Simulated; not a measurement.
**ScS: strain and displacement**

```
Sc S
1.0
     0.00000    2.58300    2.58300
     2.58300    0.00000    2.58300
     2.58300    2.58300    0.00000
Sc S
1 1
Cartesian
  2.5830 2.5830 2.5830
  0.0000 0.0000 0.0000
```

Atoms are numbered in the order listed.

Conventional cell: a = 5.166 Å, b = 5.166 Å, c = 5.166 Å, α = 90.00°, β = 90.00°, γ = 90.00°. Sc (atom 1) has 6 S at 2.58 Å as nearest neighbours. S (atom 2) is surrounded by 6 Sc at 2.58 Å.

The cell is COD entry 1539525, as deposited and not checked against the literature; nothing was relaxed.

Spin polarisation is left out, and whether a magnetic state lies lower isn't shown here.

The calculation used DFT, PBE, all-electron LAPW, scalar-relativistic.

The runs use a Γ-centred 10×10×10 k mesh, Fermi–Dirac smearing of 0.02 eV, basis error target 0.25 meV/atom, no spin polarisation.

The unchanged cell is at 3.12 GPa, so energy changes include a term −P ΔV where the volume moves.

In a metal, stresses and small energies carry noise from the k mesh.

x, y and z are the Cartesian axes of the cell as listed; fractional coordinates follow a strain, and an engineering shear is twice the off-diagonal strain component.

Q: One change gave: energy change +6 meV/atom; stress change (xx, yy, zz, yz, xz, xy) -7.57, -7.57, -1.90, 0.00, 0.00, 0.00 GPa, compression positive. Which change was it?
A. atom 2 (S) moved by (0.0462, 0.0462, 0.0462) Å
B. x and y strained by +3 %, z held
C. xy engineering shear strain of +1 %

A: B. For xy engineering shear strain of +1 %: energy change under 1 meV/atom; stress change (xx, yy, zz, yz, xz, xy) 0.00, 0.00, 0.01, 0.00, 0.00, -0.38 GPa, compression positive. For atom 2 (S) moved by (0.0462, 0.0462, 0.0462) Å: energy change +11 meV/atom; stress change (xx, yy, zz, yz, xz, xy) 0.35, 0.35, 0.35, -0.11, -0.11, -0.11 GPa, compression positive; change of the force on S2 (-0.330, -0.330, -0.330) eV/Å.

Q: What force constant does this one finite step give for S2 along its displacement (all its periodic images move with it)?

A: k = −ΔF·u/|u|² = 7.14 eV/Å², so the force pulls the atom back.

Cost: 4 timed runs behind this (inputs of 2 atoms) took 19 to 37 s of wall time each, on one thread of Arm Neoverse V1 (where recorded). Launch command of the longest: `dft run input.yaml --threads 1 --pin off --max-ram 2048MiB --backend cpu --events-out ev --progress --plain --runs-dir out`. Some hosts were shared, and the program was a development build.
